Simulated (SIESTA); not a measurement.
BP under changes of volume

One of the cells (11.643 Å³/atom); the others are scaled copies at fixed shape and fractional positions:

```
P B
1.0
     3.18832    0.00000    0.00000
    -1.59416    2.76116    0.00000
     0.00000    0.00000    5.29007
P B
2 2
Direct
  0.33333 0.66667 0.37459
  0.66667 0.33333 0.87459
  0.33333 0.66667 0.00041
  0.66667 0.33333 0.50041
```

Measurements of this composition are mostly on another form, of space group No. 216.

* Program: SIESTA 5.4.2
* Functional: PBEsol
* Potentials or basis: PseudoDojo 0.4 standard (PBEsol files)
* Basis: DZP (energy shift 0.003 Ry)
* Grid cutoff: 500 Ry
* Energy shift: 0.003 Ry
* k mesh: 10 × 10 × 5
* Occupations: fermi-dirac, width 0.05 eV
* Spin: no spin polarisation

```csv
volume (Å³/atom),energy over the lowest point (meV/atom),pressure (GPa),gap on the mesh (eV),largest force (eV/Å)
10.944,34.32,14.0,0.81,0.070
11.177,17.20,9.6,0.90,0.054
11.410,6.14,5.7,0.99,0.042
11.643,0.57,2.1,1.07,0.031
11.876,0.00,-1.2,1.13,0.020
12.108,4.00,-4.2,1.16,0.007
12.341,?,?,?,?
```

Q: What does the run at 12.341 Å³/atom give?

A: Energy over the lowest point 12.16 meV/atom; pressure -6.9 GPa; gap on the mesh 1.19 eV; largest force 0.005 eV/Å.

Worked out: A Birch-Murnaghan fit of order 3 (a polynomial in V^(-2/3)) to the other rows has its minimum at 11.79 Å³/atom with B0 = V·E''(V) = 165 GPa and B' = 3.7 at fixed shape and positions, which overstates the stiffness. It gives 12.17 meV/atom at 12.341 Å³/atom, against the run's 12.16, and -dE/dV = -7.0 GPa, against -6.9. A parabola through the other rows of the gap, of slope 1.29 eV per unit of ln V there, extrapolates to 1.20 eV, against the run's 1.19.

Energies are extrapolated to zero smearing.

Caveats: an odd mesh through Γ misses points on the zone boundary, where band edges often lie; the basis of atomic orbitals isn't converged, which shifts pressures, moduli and gaps.

Time and hardware: 7 timed runs behind this (PBEsol single point; inputs of 4 atoms) took 58 to 67 s of wall time each (median 61 s), on one thread of Arm Neoverse V2. Launch command of the longest: `siesta < BP.fdf > BP.out 2>&1`. The hosts were shared, so the times are rough.
